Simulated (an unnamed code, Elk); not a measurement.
# TiPd: a sweep of one setting

```
Ti Pd
1.0
     3.18000    0.00000    0.00000
     0.00000    3.18000    0.00000
     0.00000    0.00000    3.18000
Ti Pd
1 1
Direct
  0.50000 0.50000 0.50000
  0.00000 0.00000 0.00000
```

Atom numbers follow the list: Ti1, Pd2.

The cell is COD entry 1523469, as deposited and not checked against the literature; nothing was relaxed.

Spin polarisation is left out, and whether a magnetic state lies lower isn't shown here.

Sphere radii of the base run: Ti 2.30, Pd 2.49 bohr.

These are results of DFT, PBE, all-electron APW+lo, Dirac cores, scalar-relativistic bands (Elk 11.2.3 with local patches), not measurements.

Settings: a Γ-centred 9×9×9 k mesh, Fermi–Dirac smearing of 0.0544 eV, R·Kmax = 8 on the mean sphere radius, lmax = 10, no spin polarisation; the unnamed code's LAPW agrees with Elk's plain run of this crystal in finding no gap (where the two part, Elk's levels and gaps are left out). One setting is then changed at a time.

```
                              basis extension  free energy less the base's (meV/atom)  Ti1 1s below the Fermi level (eV)  charge in the sphere of Ti1 (e)  loops  basis size at Γ
                              as above (base)                                     0.0                            4863.07                           20.050     21              183
                                     nxlo = 1                                    -4.8                            4863.07                           20.050     21              197
              conduction local orbitals added                                    -2.6                            4863.07                           20.050     21              306
          nxoapwlo = 1 (LAPW in place of APW)                                       ?                            4863.16                           20.050     21              183
      nxlo = 2 with conduction local orbitals                                       ?                            4863.07                           20.050     21              338
linearisation energies follow the Fermi level                                     0.1                            4863.07                           20.050     21              183
```

Question: What belongs in the row "nxlo = 2 with conduction local orbitals", column "free energy less the base's (meV/atom)"?

Answer: -6.9.

Question: What belongs in the row "nxoapwlo = 1 (LAPW in place of APW)", column "free energy less the base's (meV/atom)"?

Answer: 17.5.

Wall-clock with 2 atoms in the input: unnamed code, 35 s, on one thread (where recorded). The unnamed code was a development build.
